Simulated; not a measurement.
## Straining Cu2Sb

The calculation used an electronic-structure code, DFT PBEsol, scalar-relativistic, plane waves, PAW. Settings: 420 eV cutoff, 10×10×6 k-mesh, Gaussian smearing of 0.10 eV, no spin polarisation.

Reference structure (relaxed):

```yaml
crystal:
  lattice:
    - [3.95762, 0.00000, 0.00000]
    - [0.00000, 3.95762, 0.00000]
    - [0.00000, 0.00000, 6.04237]
  atoms:
    - { symbol: Cu, position: [0.00000, 0.00000, 0.00000] }
    - { symbol: Cu, position: [0.50000, 0.50000, 0.00000] }
    - { symbol: Cu, position: [0.00000, 0.50000, 0.26404] }
    - { symbol: Cu, position: [0.50000, 0.00000, 0.73596] }
    - { symbol: Sb, position: [0.00000, 0.50000, 0.69754] }
    - { symbol: Sb, position: [0.50000, 0.00000, 0.30246] }
```

Deformation: shear that moves c along a by the strain times its height over the a-b plane, the cell held and the atoms relaxed, all within the symmetry that the strain leaves. Energies are extrapolated to zero smearing. Stress is positive in compression, on the Cartesian axes of the cell above.

Strains computed: +1.5, +3.0, +4.5, +6.0, +9.0 %.

**Question.** At which strain does the energy stand 16.9 meV/atom over the relaxed crystal with σxx = -0.10, σyy = -0.24, σzz = 0.46, σyz = 0.00, σxz = -3.65, σxy = 0.00 GPa?

**Answer.** +9.0 %.

Wall times with 6 atoms in the input, where recorded: PBEsol single point, 37 s on one thread of Arm Neoverse V1; PBEsol relaxation (5 runs), 3.5 to 5.8 min each on one thread of Arm Neoverse V2. The times give a sense of scale, and aren't a controlled comparison. The hosts were shared with other jobs. The program was a development build.
